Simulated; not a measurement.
# Ta₂CN under strains and displacements

The calculation used DFT PBE, scalar-relativistic, plane waves, PAW.

Cutoff 420 eV; k points 12×12×8 on the computed 4-atom cell (Γ-centred); Gaussian smearing, width 0.10 eV; no spin polarisation.

Reference cell:

```
Ta C N
1.0
     3.14677    0.00000    0.00000
     0.00000    3.14677    0.00000
     0.00000    0.00000    4.45770
Ta C N
2 1 1
Direct
  0.00000 0.00000 0.00000
  0.50000 0.50000 0.50000
  0.00000 0.00000 0.50000
  0.50000 0.50000 0.00000
```

Each variant moves atoms of this cell by the vectors given, if any (Å), and then applies a symmetric strain (tensor components, Cartesian axes). The reference cell isn't relaxed at this level. Energies are per atom at zero smearing, counted from the lowest variant. Pressure is positive in compression.

1. no strain; moves: N4 (-0.094, 0.115, 0.022)
2. strain (xx yy zz yz xz xy, %) 3.21 0.74 2.12 0.00 0.00 -2.00; moves: Ta1 (0.068, 0.026, 0.000); Ta2 (0.028, -0.031, 0.000); C3 (-0.011, -0.111, 0.000); N4 (-0.085, 0.116, 0.000)
3. strain (xx yy zz yz xz xy, %) -2.06 -2.06 6.94 0.00 0.00 0.00
4. strain (xx yy zz yz xz xy, %) 1.98 3.91 2.84 0.00 0.00 0.56; moves: Ta1 (-0.049, -0.076, 0.000); Ta2 (0.080, -0.045, 0.000); C3 (0.023, 0.140, 0.000); N4 (-0.053, -0.019, 0.000)

| result | ΔE (meV/atom) | P (GPa) | largest force (eV/Å) |
| --- | --- | --- | --- |
| A | 67.3 | -3.84 | 0.00 |
| B | 71.3 | -14.98 | 1.32 |
| C | 114.7 | -21.42 | 1.82 |
| D | 0.0 | 0.34 | 1.40 |

(1) Which variant gave which result?

Spin–orbit coupling is left out, which can shift energies with elements as heavy as these. Spin polarisation was left out, and a magnetic state may lie lower.

## Answers

(1) A is 3, B is 2, C is 4, D is 1. The pressure falls as the cell grows: from the smallest volume to the largest the variants are 1, 3, 2, 4.

Run times: 4 timed runs behind this (PBE single point; inputs of 4 atoms) took 5.7 to 41 s of wall time each, on one thread (processor not recorded). The program was a development build.
